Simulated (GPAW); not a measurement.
# Ta (Im-3m) in GPAW: notebook

Aim: see how the results for Ta move with the level of theory and the settings. Levels: PBEsol, PBEsol+D3, PBEsol+D3(BJ), PBEsol+D3(BJ)+ATM, PBEsol+D4. Tasks: relaxation of cell and atoms.

Everything below comes from runs of GPAW 26.7.0. Logs are shortened: lines on timing, memory, paths and dates and some standing lists are left out, and cuts for length are marked. The log counts tension as positive stress, the text compression.

## 1. The structure

It takes space group Im-3m (No. 229, cubic). Conventional cell: a = 3.303 Å, b = 3.303 Å, c = 3.303 Å, α = 90.00°, β = 90.00°, γ = 90.00°. Ta (site symmetry m-3m) has 8 Ta at 2.86 Å as nearest neighbours.

## 2. Relaxation of cell and atoms, PBEsol

run.py reads:

```python
from ase import Atoms
from ase.filters import FrechetCellFilter
from ase.io import write
from ase.optimize import BFGS
from gpaw import GPAW, PW, setup_paths

setup_paths.insert(0, '.')

atoms = Atoms(['Ta'],
              cell=[[-1.65128, 1.65128, 1.65128],
                    [1.65128, -1.65128, 1.65128],
                    [1.65128, 1.65128, -1.65128]],
              scaled_positions=[[0.0, 0.0, 0.0]],
              pbc=True)

calc = GPAW(mode=PW(600),
            xc='PBEsol',
            kpts={'size': (11, 11, 11), 'gamma': True},
            occupations={'name': 'fermi-dirac', 'width': 0.05},
            nbands=15,
            convergence={'density': 1e-05, 'forces': 0.0001},
            maxiter=150,
            txt='gpaw.txt')
atoms.calc = calc
opt = BFGS(FrechetCellFilter(atoms), trajectory='relax.traj', logfile='-')
done = opt.run(fmax=0.02, steps=60)
calc.write('gs.gpw')
write('result.traj', atoms)
print('Converged:', done)
print('Cell:', atoms.cell.cellpar().round(4))
print('Volume:', round(atoms.get_volume(), 4))
print(atoms.get_scaled_positions().round(5))
```

Potentials or basis: PAW data sets generated in the run's folder for this functional, pw.

Command:

```
$ gpaw-setup -f PBEsol Ta
$ OMP_NUM_THREADS=1 python run.py
```

gpaw.txt:

```text
__  _  _
 | _ |_)|_||  |
 |__||  | ||/\| - 26.7.0

Input parameters:
  mode=PW(ecut=600.0),
  convergence={'density': 1e-05, 'forces': 0.0001},
  kpts=MonkhorstPack(size=(11, 11, 11), gamma=True),
  maxiter=150,
  nbands=15,
  occupations=Occupations(name='fermi-dirac', width=0.05),
  xc=XC(name='PBEsol')

Diagonalizing LCAO Hamiltonian
Converting LCAO to pw mode

       Ta

Atoms  # Å, Bohr magnetons
|   | symbol |        x |        y |        z |    initial magnetic moments |
|---|--------|----------|----------|----------|-----------------------------|
| 0 |     Ta | 0.000000 | 0.000000 | 0.000000 | ( 0.0000,  0.0000,  0.0000) |

Unit cell  # Å
| periodic |         x |         y |         z |  lengths |     angles |
|----------|-----------|-----------|-----------|----------|------------|
|      yes | -1.651280 |  1.651280 |  1.651280 | 2.860101 | 109.471221 |
|      yes |  1.651280 | -1.651280 |  1.651280 | 2.860101 | 109.471221 |
|      yes |  1.651280 |  1.651280 | -1.651280 | 2.860101 | 109.471221 |

Number of symmetries: 48
Symmetry operations  # r_c * U_cc + t_c -> r_c
|    | kind |            matrix            |
|----|------|------------------------------|
|  0 |  σ   |  1, 1, 1,  0, 0,-1,  0,-1, 0 |
|  1 |  C4  |  1, 1, 1,  0, 0,-1, -1, 0, 0 |
|  2 |  C2  |  1, 1, 1,  0,-1, 0,  0, 0,-1 |
|  3 |  S6  |  1, 1, 1,  0,-1, 0, -1, 0, 0 |
|  4 |  S6  |  1, 1, 1, -1, 0, 0,  0, 0,-1 |
|  5 |  C4  |  1, 1, 1, -1, 0, 0,  0,-1, 0 |
|  6 |  E   |  1, 0, 0,  0, 1, 0,  0, 0, 1 |
|  7 |  σ   |  1, 0, 0,  0, 1, 0, -1,-1,-1 |
|  8 |  σ   |  1, 0, 0,  0, 0, 1,  0, 1, 0 |
|  9 |  C3  |  1, 0, 0,  0, 0, 1, -1,-1,-1 |
| 10 |  C3  |  1, 0, 0, -1,-1,-1,  0, 1, 0 |
| 11 |  σ   |  1, 0, 0, -1,-1,-1,  0, 0, 1 |
| 12 |  σ   |  0, 1, 0,  1, 0, 0,  0, 0, 1 |
| 13 |  C2  |  0, 1, 0,  1, 0, 0, -1,-1,-1 |
| 14 |  C3  |  0, 1, 0,  0, 0, 1,  1, 0, 0 |
| 15 |  S4  |  0, 1, 0,  0, 0, 1, -1,-1,-1 |
| 16 |  S4  |  0, 1, 0, -1,-1,-1,  1, 0, 0 |
[... 17 lines left out ...]
| 34 |  σ   |  0,-1, 0, -1, 0, 0,  1, 1, 1 |
| 35 |  C2  |  0,-1, 0, -1, 0, 0,  0, 0,-1 |
| 36 |  C2  | -1, 0, 0,  1, 1, 1,  0, 0,-1 |
| 37 |  S6  | -1, 0, 0,  1, 1, 1,  0,-1, 0 |
| 38 |  S6  | -1, 0, 0,  0, 0,-1,  1, 1, 1 |
| 39 |  C2  | -1, 0, 0,  0, 0,-1,  0,-1, 0 |
| 40 |  C2  | -1, 0, 0,  0,-1, 0,  1, 1, 1 |
| 41 |  i   | -1, 0, 0,  0,-1, 0,  0, 0,-1 |
| 42 |  S4  | -1,-1,-1,  1, 0, 0,  0, 1, 0 |
| 43 |  C3  | -1,-1,-1,  1, 0, 0,  0, 0, 1 |
| 44 |  C3  | -1,-1,-1,  0, 1, 0,  1, 0, 0 |
| 45 |  σ   | -1,-1,-1,  0, 1, 0,  0, 0, 1 |
| 46 |  S4  | -1,-1,-1,  0, 0, 1,  1, 0, 0 |
| 47 |  C2  | -1,-1,-1,  0, 0, 1,  0, 1, 0 |

BZ-sampling:
  Number of BZ points: 1331
  Number of IBZ points: 56

  Monkhorst-Pack size: [11, 11, 11]
  Monkhorst-Pack shift: [0, 0, 0]

K-points  # in reciprocal-cell coordinates
|     |                                coordinates |     weight |
|-----|--------------------------------------------|------------|
|   0 | (  0.00000000,   0.00000000,   0.00000000) | 0.00075131 |
|   1 | (  0.09090909,   0.00000000,   0.00000000) | 0.00901578 |
|   2 | (  0.09090909,   0.09090909,  -0.09090909) | 0.00450789 |
|   3 | (  0.18181818,   0.00000000,  -0.09090909) | 0.01803156 |
|   4 | (  0.18181818,   0.00000000,   0.00000000) | 0.00901578 |
|   5 | (  0.18181818,   0.09090909,  -0.09090909) | 0.01803156 |
|   6 | (  0.18181818,   0.18181818,  -0.18181818) | 0.00450789 |
|   7 | (  0.27272727,  -0.09090909,  -0.09090909) | 0.00601052 |
|   8 | (  0.27272727,   0.00000000,  -0.09090909) | 0.03606311 |
|   9 | (  0.27272727,   0.00000000,   0.00000000) | 0.00901578 |
| ... |                                            |            |
|  55 | (  0.45454545,   0.45454545,   0.45454545) | 0.00601052 |

Plane wave coefficients: 615
Cutoff: 600.0 eV

Spin-components: 1 (collinear spins)
Bands:           15
Projectors:      6
Spin-degeneracy: 2
Datatype:        complex128

Parallelization:
  kpt:    1
  domain: 1
  band:   1

Density:
  Valence electrons: 13.0
  Components: 1
  Grid points: [18 18 18]
  Charge: 0.0  # |e|

Potential:
  Grid points: [18 18 18]

species:
  Ta:
    name:    Tantalum
    Z:       73.0
    valence: 13
    core:    60
    charge:  0.0  # [|e|]
    compensation charges:
      type: gauss
      rc: 0.42  # [Å]
      lmax: 2
    cutoffs:
      filter: 2.36  # [Å]
      core: 3.45  # [Å]
    projectors
    | kind |    occ | energy [eV] | rcut [Å] |
    |------|--------|-------------|----------|
    |   5s |  2.000 |     -72.818 |    1.365 |
    |   6s |  2.000 |      -5.457 |    1.365 |
    |   5p |  6.000 |     -39.444 |    1.349 |
    |   6p |  0.000 |      -1.369 |    1.349 |
    |   5d |  3.000 |      -3.632 |    1.307 |
    |    d |        |      23.579 |    1.307 |

    Using partial waves for Ta as LCAO basis

Reference energy: -424046.140309  # eV
[... 121 lines left out ...]
|  0 |  σ   |  1, 1, 1,  0, 0,-1,  0,-1, 0 |
|  1 |  C4  |  1, 1, 1,  0, 0,-1, -1, 0, 0 |
|  2 |  C2  |  1, 1, 1,  0,-1, 0,  0, 0,-1 |
|  3 |  S6  |  1, 1, 1,  0,-1, 0, -1, 0, 0 |
|  4 |  S6  |  1, 1, 1, -1, 0, 0,  0, 0,-1 |
|  5 |  C4  |  1, 1, 1, -1, 0, 0,  0,-1, 0 |
|  6 |  E   |  1, 0, 0,  0, 1, 0,  0, 0, 1 |
|  7 |  σ   |  1, 0, 0,  0, 1, 0, -1,-1,-1 |
|  8 |  σ   |  1, 0, 0,  0, 0, 1,  0, 1, 0 |
|  9 |  C3  |  1, 0, 0,  0, 0, 1, -1,-1,-1 |
| 10 |  C3  |  1, 0, 0, -1,-1,-1,  0, 1, 0 |
| 11 |  σ   |  1, 0, 0, -1,-1,-1,  0, 0, 1 |
| 12 |  σ   |  0, 1, 0,  1, 0, 0,  0, 0, 1 |
| 13 |  C2  |  0, 1, 0,  1, 0, 0, -1,-1,-1 |
| 14 |  C3  |  0, 1, 0,  0, 0, 1,  1, 0, 0 |
| 15 |  S4  |  0, 1, 0,  0, 0, 1, -1,-1,-1 |
| 16 |  S4  |  0, 1, 0, -1,-1,-1,  1, 0, 0 |
[... 17 lines left out ...]
| 34 |  σ   |  0,-1, 0, -1, 0, 0,  1, 1, 1 |
| 35 |  C2  |  0,-1, 0, -1, 0, 0,  0, 0,-1 |
| 36 |  C2  | -1, 0, 0,  1, 1, 1,  0, 0,-1 |
| 37 |  S6  | -1, 0, 0,  1, 1, 1,  0,-1, 0 |
| 38 |  S6  | -1, 0, 0,  0, 0,-1,  1, 1, 1 |
| 39 |  C2  | -1, 0, 0,  0, 0,-1,  0,-1, 0 |
| 40 |  C2  | -1, 0, 0,  0,-1, 0,  1, 1, 1 |
| 41 |  i   | -1, 0, 0,  0,-1, 0,  0, 0,-1 |
| 42 |  S4  | -1,-1,-1,  1, 0, 0,  0, 1, 0 |
| 43 |  C3  | -1,-1,-1,  1, 0, 0,  0, 0, 1 |
| 44 |  C3  | -1,-1,-1,  0, 1, 0,  1, 0, 0 |
| 45 |  σ   | -1,-1,-1,  0, 1, 0,  0, 0, 1 |
| 46 |  S4  | -1,-1,-1,  0, 0, 1,  1, 0, 0 |
| 47 |  C2  | -1,-1,-1,  0, 0, 1,  0, 1, 0 |

BZ-sampling:
  Number of BZ points: 1331
  Number of IBZ points: 56

  Monkhorst-Pack size: [11, 11, 11]
  Monkhorst-Pack shift: [0, 0, 0]

K-points  # in reciprocal-cell coordinates
|     |                                coordinates |     weight |
|-----|--------------------------------------------|------------|
|   0 | (  0.00000000,   0.00000000,   0.00000000) | 0.00075131 |
|   1 | (  0.09090909,   0.00000000,   0.00000000) | 0.00901578 |
|   2 | (  0.09090909,   0.09090909,  -0.09090909) | 0.00450789 |
|   3 | (  0.18181818,   0.00000000,  -0.09090909) | 0.01803156 |
|   4 | (  0.18181818,   0.00000000,   0.00000000) | 0.00901578 |
|   5 | (  0.18181818,   0.09090909,  -0.09090909) | 0.01803156 |
|   6 | (  0.18181818,   0.18181818,  -0.18181818) | 0.00450789 |
|   7 | (  0.27272727,  -0.09090909,  -0.09090909) | 0.00601052 |
|   8 | (  0.27272727,   0.00000000,  -0.09090909) | 0.03606311 |
|   9 | (  0.27272727,   0.00000000,   0.00000000) | 0.00901578 |
| ... |                                            |            |
|  55 | (  0.45454545,   0.45454545,   0.45454545) | 0.00601052 |

Plane wave coefficients: 603
Cutoff: 600.0 eV

Spin-components: 1 (collinear spins)
Bands:           15
Projectors:      6
Spin-degeneracy: 2
Datatype:        complex128

Parallelization:
  kpt:    1
  domain: 1
  band:   1

Density:
  Valence electrons: 13.0
  Components: 1
  Grid points: [18 18 18]
  Charge: 0.0  # |e|

Potential:
  Grid points: [18 18 18]

species:
  Ta:
    name:    Tantalum
    Z:       73.0
    valence: 13
    core:    60
    charge:  0.0  # [|e|]
    compensation charges:
      type: gauss
      rc: 0.42  # [Å]
      lmax: 2
    cutoffs:
      filter: 2.36  # [Å]
      core: 3.45  # [Å]
    projectors
    | kind |    occ | energy [eV] | rcut [Å] |
    |------|--------|-------------|----------|
    |   5s |  2.000 |     -72.818 |    1.365 |
    |   6s |  2.000 |      -5.457 |    1.365 |
    |   5p |  6.000 |     -39.444 |    1.349 |
    |   6p |  0.000 |      -1.369 |    1.349 |
    |   5d |  3.000 |      -3.632 |    1.307 |
    |    d |        |      23.579 |    1.307 |

    Using partial waves for Ta as LCAO basis

Reference energy: -424046.140309  # eV

eigensolver:
  PPCG
  Converge bands: occupied
  niter=2

density mixing:
  MSR1-Mixer
  Pratt-step length: 0.05
  Maximum mixing coefficient: 0.75
  Old densities: 10
  SVD Regularization: 0.005
  Good broyden scale: 1.0
  Trust region scale: 1.0
  Backstep threshold: 4.0
  History deletion threshold: 6.0
  Fourier metric: weight=20.0, sigma=0.015

occupation numbers:
  Fermi-Dirac:
    width: 0.0500  # eV

poisson solver:
  ecut: 4800.0  # eV

xc functional:
  name: PBEsol with 2 nearest neighbor stencil

convergence criteria:
- Maximum integral of absolute [dens]ity change: 1e-05 electrons / valence electron
- Maximum change in the atomic [forces] across last 2 cycles: 0.0001 eV/Ang OR
Maximum error relative to the maximum force is below inf
- Maximum [total energy] change in last 3 cyles: 0.0005 eV / valence electron
- Maximum integral of absolute [eigenst]ate change: 4e-08 eV^2 / valence electron
maximum number of iterations: 150

SCF iterations
|iter     | |      energy | eigst |  dens |force |
|---------|-|-------------|-------|-------|------|
|iter:   1| |  -10.609589 | -1.43 |       |      |
|iter:   2| |  -10.608331 | -4.67 | -2.08 |      |
|iter:   3| |  -10.602613 | -3.52 | -2.12 |      |
|iter:   4| |  -10.602846c| -5.14 | -3.03 |      |
|iter:   5| |  -10.602962c| -6.43 | -3.33 |      |
|iter:   6| |  -10.602962c| -8.07c| -4.59 |      |
|iter:   7| |  -10.602962c| -8.09c| -4.95 |      |
|iter:   8| |  -10.602962c| -9.88c| -6.40c|      |
|iter:   9| |  -10.602962c|-10.85c| -6.82c|-25.65c|

Converged in 9 steps
Energy contributions relative to reference atoms: (reference = -424046.140309)

Energy contributions:
  Kinetic:           7.688280
  Coulomb:          -7.927730
  Zero:             -0.267337
  External:          0.000000
  Xc:              -10.092630
  Entropy:          -0.007092
  Spinorbit:         0.000000
  ----------------------------
  Free energy:     -10.606509
  Extrapolated:    -10.602962

dipole moment: (-5.899573, -5.899573, -5.899573)  # |e|*Ang

Fermi level: 11.922
Eigenvalues  # (at kpt = [0.000, 0.000, 0.000])
| band index |      eig [eV] | occ [0-2] |
|------------|---------------|-----------|
|          0 |       -54.948 |     2.000 |
|          1 |       -21.065 |     2.000 |
|          2 |       -21.065 |     2.000 |
|          3 |       -21.065 |     2.000 |
|          4 |         3.981 |     2.000 |
|          5 |        12.650 |     0.000 |
|          6 |        12.650 |     0.000 |
|          7 |        12.650 |     0.000 |
|          8 |        15.956 |     0.000 |
|          9 |        15.956 |     0.000 |
|         10 |        26.894 |     0.000 |
|         11 |        26.894 |     0.000 |
|         12 |        26.894 |     0.000 |
|        ... |               |           |
|         14 |        38.257 |     0.000 |

No gap
No difference between direct/indirect transitions

Stress tensor  # eV/Ang^3
|         x |         y |         z |
|-----------|-----------|-----------|
|  0.000659 | -0.000000 |  0.000000 |
| -0.000000 |  0.000659 | -0.000000 |
|  0.000000 | -0.000000 |  0.000659 |

Forces  # eV/Ang
|       x |        y |        z |
|---------|----------|----------|
| 0.00000 | -0.00000 | -0.00000 |  # Ta   0

# Writing to gs.gpw (mode='')
```

It took 22 s on 1 thread of Arm Neoverse V2, shared host; peak memory 0.15 GiB.

What came out:

- Free energy: -10.6065 eV
- Relaxed volume: 17.66 Å³/atom
- Relaxed cell: a = 2.842 Å, b = 2.842 Å, c = 2.842 Å, α = 109.47°, β = 109.47°, γ = 109.47°
- Space group after relaxing (to 0.05 Å): Im-3m (No. 229)
- Energy gained by relaxing: 5.0 meV/atom
- Ionic steps: 2
- Pressure after relaxing: -0.1 GPa
- Band gap on the k mesh: none (metal or under the smearing width)

The path:
```csv
step,energy change (eV),largest force (eV/Å),pressure (GPa),volume (Å³)
1,0.0000,0.0000,-4.04,18.01
2,-0.0050,0.0000,-0.11,17.66
```

Final structure:
```
Ta
1.0
    -1.64061    1.64061    1.64061
     1.64061   -1.64061    1.64061
     1.64061    1.64061   -1.64061
Ta
1
Direct
  0.00000 0.00000 0.00000
```

Levels at points of the mesh, in eV from the Fermi level:
| k point | band 4 | band 5 | band 6 | band 7 | band 8 | band 9 |
| --- | --- | --- | --- | --- | --- | --- |
| (0.00, 0.00, 0.00) | -32.99 | -7.94 | 0.73 | 0.73 | 0.73 | 4.03 |

Caveat: the real-space grid changes only in steps as the cell moves. The run has no spin-orbit coupling, so splittings on Ta are missing.

[end of part 1 of 2]
